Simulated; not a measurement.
# Nb2WSe6: tuning scf mixing beta

Aim: find the choice of scf mixing beta that runs Nb2WSe6 fastest, at PBE. This setting moves, with any that are tied to it; all else stays.

Everything below comes from runs of the program. Logs are shortened: lines on timing, memory, paths and dates and some standing lists are left out, and cuts for length are marked.

**1. The structure**

The cell holds a slab with vacuum, 9 atoms: a = 3.396 Å, b = 3.396 Å, c = 31.897 Å, α = 90.00°, β = 90.00°, γ = 120.00°.

**2. With scf mixing beta 0.05**

File input.yaml:

```yaml
crystal:
  lattice:
    - [3.3963738573, 0.0, 0.0]
    - [-1.6981869286, 2.9413460412, 0.0]
    - [0.0, 0.0, 31.8967421902]
  atoms:
    - { symbol: Se, position: [0.66666667, 0.33333334, 0.2351337311] }
    - { symbol: Nb, position: [0.0, 0.0, 0.2889985924] }
    - { symbol: Se, position: [0.66666667, 0.33333334, 0.3428634537] }
    - { symbol: Se, position: [0.0, 0.0, 0.4481573762] }
    - { symbol: W, position: [0.66666667, 0.33333334, 0.5] }
    - { symbol: Se, position: [0.0, 0.0, 0.5518426238] }
    - { symbol: Se, position: [0.66666667, 0.33333334, 0.6571365463] }
    - { symbol: Nb, position: [0.0, 0.0, 0.7110014076] }
    - { symbol: Se, position: [0.66666667, 0.33333334, 0.7648662689] }
  periodic: [true, true, false]
hamiltonian:
  xc: pbe
  pseudopotentials: { kind: paw }
kpoints:
  mp_grid: { grid: [7, 7, 1] }
scf:
  occupations: { method: cold, width: 0.1 }
  mixing: { beta: 0.05 }
output:
  forces: true
  eigenvalues: true
```

Potentials or basis: built-in PAW.

On the command line:

```
$ dft run input.yaml --threads 16 --pin off --max-ram 65536MiB --backend cpu --events-out ev --progress --plain --runs-dir out
```

Log:

```text
Warning: crystal.periodic: the lattice vector that does not repeat stood 0.000° off the slab's normal, 31.897 Å along it as the deck builds it. The run solves the slab on a vector along the normal, 57.593 Å long, with every atom where it was (on the deck's vector they left 15.00 Å outside them, and the widest stretch free of ions among them is 3.36 Å). A fractional position that the run reports is one of the run's cell, which starts as this one, and not of the deck's: it goes into a deck with that cell's vectors. The slab on that cell runs as it stands in a deck that lists each atom with its symbol and moment, types crystal.periodic and leaves out crystal.checkpoint, crystal.saddle_side, crystal.structure_sha256, crystal.space_group, crystal.setting, crystal.reduce_to_primitive, crystal.supercell, crystal.defects and each atom's wyckoff. Where those keys changed the vectors of the plane, lay the indices of each lattice_plane and lattice_line anew on these rows. Along the normal they count this vector already. An outside_sphere can name other atoms there (type this run's as sites). In the order of the run's atom list the slab is: crystal.lattice: [[3.3963738573, 0.0, 0.0], [-1.6981869286, 2.9413460412, 0.0], [0.0, -0.0, 57.593484375933954]]; position: [0.6666666700000001, 0.33333334, 0.13022306398691286]; position: [0.0, 0.0, 0.1600547995141857]; position: [0.6666666700000001, 0.33333334, 0.1898865350414585]; position: [0.0, 0.0, 0.24820099780698615]; position: [0.6666666700000001, 0.33333334, 0.276912766572675]; position: [0.0, 0.0, 0.3056245353383638]; position: [0.6666666700000001, 0.33333334, 0.3639389981038914]; position: [0.0, 0.0, 0.39377073363116427]; position: [0.6666666700000001, 0.33333334, 0.42360246915843713];
Warning: RAYON_NUM_THREADS=56 ignored (pool sized by the plan → 16); use --threads N
[... 79 lines left out ...]
  k-point 1: bands = ["-79.6141", "-60.3744", "-60.3744", "-53.0554", "-53.0551", "-53.0549", "-53.0545", "-53.0250", "-53.0250", "-53.0241", "-53.0238", "-53.0120", "-53.0095", "-52.5728", "-52.5728", "-52.5724", "-52.5724", "-52.5530", "-52.5530", "-52.5529", "-52.5529", "-52.5433", "-52.5433", "-52.5148", "-52.5148", "-52.5143", "-52.5143", "-52.4882", "-52.4882", "-52.4881", "-52.4881", "-52.4761", "-52.4761", "-43.8276", "-43.8175", "-43.7935", "-36.4640", "-36.4640", "-36.3937", "-36.3937", "-36.3484", "-36.3484", "-19.7743", "-18.9389", "-18.9119", "-18.6487", "-18.1220", "-18.1103", "-11.1975", "-10.1823", "-10.0458", "-8.7779", "-8.2998", "-7.8232", "-7.8224", "-7.7598", "-7.6113", "-7.5405", "-7.3511", "-6.8476", "-6.8472", "-6.6822", "-6.5197", "-6.5194", "-6.2804", "-6.1129", "-5.7618", "-5.2032", "-5.1739", "-3.2522", "-3.1678", "-2.9422", "-2.8454", "-2.8338", "-2.6124", "-2.6088", "-2.5540", "-2.5305", "-2.3686", "-1.9459", "-1.9454", "-0.0701"]
  k-point 2: bands = ["-79.6114", "-60.3630", "-60.3630", "-53.0554", "-53.0551", "-53.0536", "-53.0532", "-53.0253", "-53.0251", "-53.0248", "-53.0239", "-53.0114", "-53.0089", "-52.5727", "-52.5727", "-52.5712", "-52.5712", "-52.5532", "-52.5532", "-52.5530", "-52.5530", "-52.5427", "-52.5427", "-52.5146", "-52.5146", "-52.5131", "-52.5131", "-52.4884", "-52.4884", "-52.4882", "-52.4882", "-52.4755", "-52.4755", "-43.8871", "-43.8133", "-43.8099", "-36.5224", "-36.5224", "-36.4344", "-36.4344", "-36.3777", "-36.3777", "-19.1070", "-18.3983", "-18.3015", "-18.2603", "-17.8197", "-17.8142", "-10.6075", "-10.0194", "-9.7517", "-9.5922", "-9.2992", "-8.9332", "-8.9157", "-8.6761", "-8.6424", "-8.0495", "-7.2391", "-7.2268", "-7.2050", "-7.1699", "-6.8246", "-6.6856", "-6.4736", "-6.3448", "-6.3443", "-5.7928", "-5.7870", "-3.5320", "-3.3904", "-3.1166", "-2.8909", "-2.8475", "-2.8391", "-2.6174", "-2.1689", "-2.0394", "-1.7108", "-1.3395", "-1.3220", "0.7388"]
  k-point 7: bands = ["-79.6084", "-60.3502", "-60.3502", "-53.0545", "-53.0538", "-53.0530", "-53.0530", "-53.0261", "-53.0253", "-53.0247", "-53.0244", "-53.0108", "-53.0082", "-52.5716", "-52.5716", "-52.5708", "-52.5708", "-52.5536", "-52.5536", "-52.5530", "-52.5530", "-52.5421", "-52.5421", "-52.5135", "-52.5135", "-52.5127", "-52.5127", "-52.4888", "-52.4888", "-52.4883", "-52.4883", "-52.4749", "-52.4749", "-43.9198", "-43.8733", "-43.7971", "-36.5815", "-36.5815", "-36.4947", "-36.4947", "-36.4010", "-36.4010", "-18.1798", "-17.9150", "-17.4865", "-17.4859", "-17.3928", "-17.3927", "-10.8006", "-10.5203", "-9.8669", "-9.8301", "-9.7875", "-9.7745", "-9.4254", "-9.1205", "-8.8828", "-8.6622", "-8.5916", "-8.3464", "-8.3209", "-8.1427", "-8.0783", "-7.5014", "-7.1519", "-7.1084", "-5.8008", "-5.0847", "-5.0798", "-3.9437", "-3.0549", "-3.0494", "-2.7165", "-2.6267", "-2.1944", "-2.0669", "-1.9884", "-1.9566", "-1.1810", "-0.8022", "-0.6730", "0.4030"]
```

Run time: 6.1 s. Hardware: 16 threads of Arm Neoverse N1, host not shared; peak memory 2 GiB.

What came out:

```
Free energy            : -52310.6009 eV
Largest force          : 0.242 eV/Å
Band gap on the k mesh : none (metal or under the smearing width)
```

**3. With scf mixing beta 0.1**

input.yaml: that of step 2 with these lines changed.

```diff
@@ -23,3 +23,3 @@
   occupations: { method: cold, width: 0.1 }
-  mixing: { beta: 0.05 }
+  mixing: { beta: 0.1 }
 output:
```

Potentials or basis: built-in PAW.

On the command line:

```
$ dft run input.yaml --threads 16 --pin off --max-ram 65536MiB --backend cpu --events-out ev --progress --plain --runs-dir out
```

Run time: 6.2 s. Hardware: 16 threads of Arm Neoverse N1, host not shared; peak memory 2 GiB.

It converged, with:

- Free energy: -52310.6009 eV
- Largest force: 0.242 eV/Å
- Band gap on the k mesh: none (metal or under the smearing width)

**4. With scf mixing beta 0.2**

input.yaml: that of step 3 with these lines changed.

```diff
@@ -23,3 +23,3 @@
   occupations: { method: cold, width: 0.1 }
-  mixing: { beta: 0.1 }
+  mixing: { beta: 0.2 }
 output:
```

On the command line:

```
$ dft run input.yaml --threads 16 --pin off --max-ram 65536MiB --backend cpu --events-out ev --progress --plain --runs-dir out
```

Run time: 5.9 s. Hardware: 16 threads of Arm Neoverse N1, host not shared; peak memory 2 GiB.

The run converged. Its results:

* Free energy: -52310.6009 eV
* Largest force: 0.242 eV/Å
* Band gap on the k mesh: none (metal or under the smearing width)

**5. With scf mixing beta 0.3**

input.yaml: that of step 4 with these lines changed.

```diff
@@ -23,3 +23,3 @@
   occupations: { method: cold, width: 0.1 }
-  mixing: { beta: 0.2 }
+  mixing: { beta: 0.3 }
 output:
```

On the command line:

```
$ dft run input.yaml --threads 16 --pin off --max-ram 65536MiB --backend cpu --events-out ev --progress --plain --runs-dir out
```

Run time: 7 s. Hardware: 16 threads of Arm Neoverse N1, host not shared; peak memory 2 GiB.

It converged, with:

```
Free energy            : -52310.6009 eV
Largest force          : 0.242 eV/Å
Band gap on the k mesh : none (metal or under the smearing width)
```

**6. With scf mixing beta 0.5**

input.yaml: that of step 5 with these lines changed.

```diff
@@ -23,3 +23,3 @@
   occupations: { method: cold, width: 0.1 }
-  mixing: { beta: 0.3 }
+  mixing: { beta: 0.5 }
 output:
```

Potentials or basis: built-in PAW.

On the command line:

```
$ dft run input.yaml --threads 16 --pin off --max-ram 65536MiB --backend cpu --events-out ev --progress --plain --runs-dir out
```

Run time: 6.2 s. Hardware: 16 threads of Arm Neoverse N1, host not shared; peak memory 2 GiB.

It converged, with:

| Quantity | Value |
| --- | --- |
| Free energy | -52310.6009 eV |
| Largest force | 0.242 eV/Å |
| Band gap on the k mesh | none (metal or under the smearing width) |

**7. With scf mixing beta 0.7**

input.yaml: that of step 6 with these lines changed.

```diff
@@ -23,3 +23,3 @@
   occupations: { method: cold, width: 0.1 }
-  mixing: { beta: 0.5 }
+  mixing: { beta: 0.7 }
 output:
```

On the command line:

```
$ dft run input.yaml --threads 16 --pin off --max-ram 65536MiB --backend cpu --events-out ev --progress --plain --runs-dir out
```

Wall time 5.8 s (16 threads of Arm Neoverse N1, host not shared); peak memory 2 GiB.

Results (log left out):

| Property | Result |
| --- | --- |
| Free energy | -52310.6009 eV |
| Largest force | 0.242 eV/Å |
| Band gap on the k mesh | none (metal or under the smearing width) |

**8. With scf mixing beta 0.9**

input.yaml: that of step 7 with these lines changed.

```diff
@@ -23,3 +23,3 @@
   occupations: { method: cold, width: 0.1 }
-  mixing: { beta: 0.7 }
+  mixing: { beta: 0.9 }
 output:
```

On the command line:

```
$ dft run input.yaml --threads 16 --pin off --max-ram 65536MiB --backend cpu --events-out ev --progress --plain --runs-dir out
```

Run time: 6.4 s. Hardware: 16 threads of Arm Neoverse N1, host not shared; peak memory 2 GiB.

Results (log left out):

```
Free energy            : -52310.6009 eV
Largest force          : 0.242 eV/Å
Band gap on the k mesh : none (metal or under the smearing width)
```

**9. Result**

```tsv
scf mixing beta	energy less the last converged row (meV/atom)	SCF cycles	wall time (s)	peak memory (GiB)
0.05	0.00	13	6.1	2
0.1	0.00	13	6.2	2
0.2	0.00	12	5.9	2
0.3	0.00	17	7	2
0.5	0.00	12	6.2	2
0.7	0.00	11	5.8	2
0.9	0.00	12	6.4	2
```

Fastest here: 0.7 (5.8 s), level within noise with 0.05, 0.1, 0.2, 0.5, 0.9; slowest of those that converged: 0.3 (7 s). These are single runs, one after another on one machine, so differences under about a fifth mean little.
